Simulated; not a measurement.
# A film clamped to a substrate in Al

The calculation used DFT PBE, scalar-relativistic, plane waves, PAW. Settings: plane waves to 420 eV, k-mesh 20×20×20 (Γ-centred), Gaussian smearing 0.15 eV. No spin polarisation. Energies are free energies at this smearing, counted from the undisturbed cell; pressure is positive in compression.

The starting cell (as given, not relaxed at this level; it stands at -0.4 GPa):

```
CELL_PARAMETERS angstrom
0.00000 2.02398 2.02398
2.02398 0.00000 2.02398
2.02398 2.02398 0.00000
ATOMIC_POSITIONS crystal
Al 0.00000 0.00000 0.00000
```

The cell (1 atom, V0 = 16.58 Å³) is strained by p along both x and y and by q along z, fractional coordinates fixed. τp = (1/V0) ∂E/∂p = (σxx + σyy)(1 + p)(1 + q) and τq = (1/V0) ∂E/∂q = σzz(1 + p)², with tension positive.

```csv
p,q,ΔE (meV/atom),τp (GPa),τq (GPa)
0.000,0.000,0.00,0.83,0.42
-0.025,0.000,9.11,-8.54,-2.79
0.025,0.000,11.25,7.77,3.63
0.000,-0.025,1.86,-2.75,-2.14
0.000,0.025,4.08,3.65,2.95
```

Question: Get the second derivatives of the energy density.

Answer: Central differences give A = ∂τp/∂p = 326 GPa (C11 + C22 + 2 C12), C = ∂τq/∂q = 102 GPa (C33) and the cross term B = ∂τq/∂p = 128 GPa (C13 + C23); ∂τp/∂q = 128 GPa must equal B, and any difference shows higher-order terms. The ions are clamped. In a cubic crystal C11 = C = 102, C12 = B/2 = 64 GPa and A should be 2(C11 + C12) = 332 GPa; the bulk modulus is (C11 + 2 C12)/3 = 77 GPa.

Question: A film of this crystal grows with z along the normal on a substrate that imposes p. How does its thickness respond, and what does the misfit cost?

Answer: Count p and q from the stress-free cell. A free surface needs τq = 0, so q = −(B/C) p = -1.26 p. The energy density left is (A − B²/C) p²/2 = M p², with the biaxial modulus M = 82 GPa; a misfit of 1 % costs 0.85 meV/atom, against 1.69 meV/atom if the thickness were held.

In a metal these slopes depend on the k mesh and the smearing.

Letting the thickness relax halves the misfit energy, from 1.69 to 0.85 meV/atom at 1 % misfit. The film thins by more than the in-plane stretch in either direction, yet its volume still grows under tension, because the thinning offsets only part of the area gain. This is typical of a nearly free-electron metal: the electron gas strongly resists a change of volume, while weakly directional bonding offers much less resistance to a change of shape at fixed volume.

Compression in the plane costs less energy than equal stretching, although the in-plane stress changes more on the compressive side. The starting cell is already under tension, so shrinking it first releases energy, which masks the anharmonic stiffening. Clamping the ions loses nothing here, since with one atom per primitive cell there is no internal displacement to relax. The elastic cost applies to a coherent, bulk-like (001) film; it doesn't show at what thickness misfit dislocations would relieve the strain.

Time and hardware: 25 of the runs behind this (PBE single point) took 1.5 to 6.4 s of wall time each (median 4.6 s), on one thread of Arm Neoverse V1 or Intel Xeon Platinum 8488C (Sapphire Rapids). Launch command: `dft run input.yaml --threads 1 --pin off --max-ram 2560MiB --backend cpu --events-out ev --progress --plain --runs-dir out`. The hosts were shared, and the program was a development build.
